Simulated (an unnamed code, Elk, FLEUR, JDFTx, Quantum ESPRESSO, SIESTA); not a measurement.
# TiC: 6 runs at one level of theory

```
Ti C
1.0
     0.00000    2.16572    2.16572
     2.16572    0.00000    2.16572
     2.16572    2.16572    0.00000
Ti C
1 1
Direct
  0.00000 0.00000 0.00000
  0.50000 0.50000 0.50000
```

The cell is a database's computed one, not the measured one.

Alike in all runs: task equation of state; functional PBEsol; k mesh 11 × 11 × 11; occupations fermi-dirac, width 0.05 eV; no spin polarisation; no spin-orbit coupling.

```tsv
program and potentials	plane-wave cutoff (eV)	notes	equilibrium volume (Å³/atom)	bulk modulus (GPa)
Elk, all-electron APW+lo, large basis	-	-	?	?
SIESTA, files PseudoDojo sr-pbesol-0.4.1-standard, DZP (energy shift 0.003 Ry; two zetas on semicore shells)	-	atomic basis	9.94	268.2
JDFTx, PseudoDojo-SR-PBEsol-0.4.1-standard with smoothed tails	1143	-	9.90	267.8
unnamed code, all-electron LAPW, scalar-relativistic	-	-	9.89	267.9
FLEUR, all-electron, FLAPW	-	-	9.89	267.9
Quantum ESPRESSO, PseudoDojo 0.4.1 SR PBEsol standard	1143	-	9.90	267.9
```

Task: Estimate from the other rows what the run with Elk, all-electron APW+lo, large basis gave.

Result: Equilibrium volume 9.89 Å³/atom; bulk modulus 268.1 GPa. The other rows, which needn't bracket it: equilibrium volume 9.89 to 9.94; bulk modulus 267.8 to 268.2.

Time and hardware (inputs of 2 atoms): PBEsol equation of state in the unnamed code, 58 s on one thread. Time covers all that its run computed. The hosts were shared, and the unnamed code was a development build. Quantum ESPRESSO was version 7.5.
